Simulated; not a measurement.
**MgCu: iterations to self-consistency**

These are results of an electronic-structure code, DFT PBE, scalar-relativistic, plane waves, PAW, not measurements.

```
Mg Cu
1.0
     4.41794    0.00000    0.00000
     0.00000    3.09690    0.00000
    -0.01146    0.00000    4.42080
Mg Cu
2 2
Cartesian
  3.2980 1.5485 1.1450
  1.1085 1.5485 3.2758
  3.3162 0.0000 3.3808
  1.0903 0.0000 1.0400
```

| Item | Value |
| --- | --- |
| plane-wave cutoff | 420 eV |
| Γ-centred k-mesh | 10×14×10 |
| occupation rule | Gaussian smearing, 0.1 eV |
| spin treatment | unpolarised |

Each run starts from superposed atomic densities and uses the program's default quasi-Newton mixer with a history of 8 with its automatic preconditioner, at most 120 iterations and the default threshold on the density residual; only the mixing step differs.

```
mixing step iterations converged density residual (eV) at iterations 1, 3, 5
       0.05          11        yes                                 20 0.88 0.02
        0.1          10        yes                                 20 0.82 0.16
        0.4          11        yes                                 20 0.38 0.17
        0.8          11        yes                                  20 5.5 0.22
          1          10        yes                               20 0.71 0.0064
```

Timing: 5 timed runs behind this (PBE single point; inputs of 4 atoms) took 15 to 17 s of wall time each (median 15 s), on 2 threads (processor not recorded). The program was a development build.
